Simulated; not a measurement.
## Step by step: HfB, atoms shaken at random, then relaxed in the fixed cell

Computed with DFT, r2SCAN, all-electron LAPW, scalar-relativistic.

Command: `dft run input.yaml --threads 1 --pin off --max-ram 2048MiB --backend cpu --events-out ev --progress --plain --runs-dir out` The run took about 190 s on 1 thread of a shared machine.

```yaml
crystal:
  lattice:
    - [0.0, 2.31, 2.31]
    - [2.31, 0.0, 2.31]
    - [2.31, 2.31, 0.0]
  atoms:
    - { symbol: Hf, position: [0.50786298, 0.51876825, 0.48312823] }
    - { symbol: B, position: [-0.00311292, -0.00160108, -0.01918699] }
kpoints:
  mp_grid: { grid: [8, 8, 8] }
scf:
  occupations: { method: fermi_dirac, width: 0.05 }
hamiltonian:
  xc: r2scan
  pseudopotentials: { kind: all_electron, lapw: { basis_error: 0.001 } }
output:
  forces: true
  stress: true
relax:
  f_tol: 0.01
  max_steps: 80
```

Spin polarisation is left out, and whether a magnetic state lies lower isn't shown here.

No spin–orbit coupling, which matters for the heavy atoms here.

The cell comes from COD entry 1511179, which wasn't checked; take it as a given geometry. The listed cell was then made from it by scaling, straining or moving an atom.

Each frame lists Cartesian positions (Å) and forces (eV/Å). Free energies count from the first step, -410972.1349 eV.

The walk took 4 evaluations in all; steps that aren't listed are left out.

Step 1: E = 0.0 meV

```
Hf    2.3144    2.2892    2.3715    -0.577  -0.332  -0.817
B    -0.0480   -0.0515   -0.0109     0.576   0.332   0.817
```

Step 2:

```
Hf    2.2922    2.2762    2.3410
B    -0.0258   -0.0385    0.0196
```

**Question.** Give the energy and forces of step 2.

**Answer.** E = -48.1 meV
```
Hf    2.2922    2.2762    2.3410    -0.087  -0.050  -0.123
B    -0.0258   -0.0385    0.0196     0.087   0.050   0.123
```

**Question.** How does the relaxation end?

**Answer.** It converges, with a = 4.620 Å, b = 4.620 Å, c = 4.620 Å, α = 90.00°, β = 90.00°, γ = 90.00° (conventional cell, space group Fm-3m). The last solve (at the final positions) gives E = -49.2 meV:
```
Hf    2.2882    2.2738    2.3353     0.000   0.000   0.000
B    -0.0218   -0.0362    0.0253     0.000   0.000   0.000
```
